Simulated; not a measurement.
InSe:

```
CELL_PARAMETERS angstrom
2.00000 1.15470 8.44000
-2.00000 1.15470 8.44000
0.00000 -2.30940 8.44000
ATOMIC_POSITIONS crystal
In 0.88860 0.88860 0.88860
In 0.00000 0.00000 0.00000
Se 0.17190 0.17190 0.17190
Se 0.38350 0.38350 0.38350
```

Base run:

* Program: an electronic-structure code
* Functional: PBEsol
* Potentials or basis: all-electron LAPW, scalar-relativistic
* Cutoff: 273 eV
* Density cutoff: 1092 eV
* Basis error allowed: 0.001 eV/atom
* k mesh: 8 × 8 × 8
* Occupations: fermi-dirac, width 0.05 eV
* Spin: no spin polarisation

Its results: band gap on the k mesh 0.35 eV, direct; pressure 0.2 GPa; largest force 0.300 eV/Å.

Question: After a change of settings the same cell gave: band gap on the k mesh 0.95 eV, direct; pressure 1.3 GPa; largest force 0.184 eV/Å. Which change was it?
A. potentials or basis from all-electron LAPW, scalar-relativistic to all-electron LAPW, non-relativistic; basis error allowed from 0.001 eV/atom to 0.002 eV/atom
B. functional from PBEsol to LDA; basis error allowed from 0.001 eV/atom to 0.002 eV/atom
C. basis error allowed from 0.001 eV/atom to 0.002 eV/atom; k mesh from 8 × 8 × 8 to 6 × 6 × 6
D. potentials or basis from all-electron LAPW, scalar-relativistic to all-electron LAPW, inner shells corrected to Dirac's equation; basis error allowed from 0.001 eV/atom to 0.002 eV/atom

Answer: A.

Caveats: spin-orbit coupling is left out, which moves the levels of the heavy elements; relativity is left out, which matters for the heavier elements (some runs).

Not every run made on this cell is shown here.

Time and hardware: 10 timed runs behind this (inputs of 4 atoms) took 21 s to 16 min of wall time each (median 91 s), on 2 threads of various Arm Neoverse and Intel Xeon processors. For example: LDA band structure, 82 s; PBEsol band structure (5 runs), 21 to 94 s each; PBEsol single point, 1.7 min. Each time covers all that its run computed. The hosts were shared, so the times are rough. The program was a development build.
